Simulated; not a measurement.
The system is SrFeO3.

```
Sr Fe O
1.0
     3.82881    0.00000    0.00000
     0.00000    3.82881    0.00000
     0.00000    0.00000    3.82881
Sr Fe O
1 1 3
Direct
  0.00000 0.00000 0.00000
  0.50000 0.50000 0.50000
  0.50000 0.50000 0.00000
  0.50000 0.00000 0.50000
  0.00000 0.50000 0.50000
```

The cell is a database's computed one.

| Property | Result |
| --- | --- |
| Program | unnamed code |
| Task | single point |
| Functional | PBE |
| Potentials or basis | built-in PAW |
| Cutoff | 420 eV (not typed: the program's choice for these potentials) |
| k mesh | 7 × 7 × 7 |
| Occupations | fermi-dirac, width 0.05 eV |
| Spin | collinear spin, ferromagnetic start |
| Starting moments | [0.0, 3.0, 0.0, 0.0, 0.0] μB |

On this cell: pressure 1.1 GPa; largest force zero by symmetry; net moment 3.33 μB per cell; site moments Sr +0.01; Fe +2.58; O +0.15 μB; band gap on the k mesh none (metal or under the smearing width).

The same run follows on a disturbed copy (atoms moved at random, drawn with an rms of 0.05 Å):

```xyz
5
Lattice="3.8288 0.0000 0.0000 0.0000 3.8288 0.0000 0.0000 0.0000 3.8288" Properties=species:S:1:pos:R:3 pbc="T T T"
Sr    0.0621   -0.0246   -0.0263
Fe    1.9273    1.8947    1.9154
O     1.9525    1.9344   -0.0579
O     1.9782    0.0006    1.8794
O     0.0791    1.9370    1.9346
```

Problem. What does the disturbed cell give?

Solution. The energy (extrapolated to zero smearing) moves by +8.3 meV/atom; pressure 1.8 GPa; largest force 0.658 eV/Å; net moment 3.31 μB per cell; site moments Sr +0.01; Fe +2.51; O +0.14, +0.15 μB; band gap on the k mesh none (metal or under the smearing width).

Forces on the atoms (eV/Å):
```
Sr  -0.117  0.092  0.065
Fe   0.430  0.136 -0.281
O    0.136 -0.148  0.627
O    0.021  0.081 -0.085
O   -0.470 -0.161 -0.326
```

Stress tensor (GPa, compression positive):
```
2.14 0.01 0.10
0.01 1.31 0.03
0.10 0.03 1.95
```

Caveats: a cell with one magnetic atom can't hold antiferromagnetic order, which such compounds often take; semilocal functionals often make such compounds metallic where correlation or magnetic order opens a gap, which also shifts bond lengths.

Run times: of two timed runs behind this (PBE single point; inputs of 5 atoms), the shorter took 3.8 s of wall time and the longer 45 s, on 2 threads of Arm Neoverse V1. Launch command: `dft run input.yaml --threads 2 --pin off --max-ram 5120MiB --backend cpu --events-out ev --progress --plain --runs-dir out`. The hosts were shared, and the program was a development build.
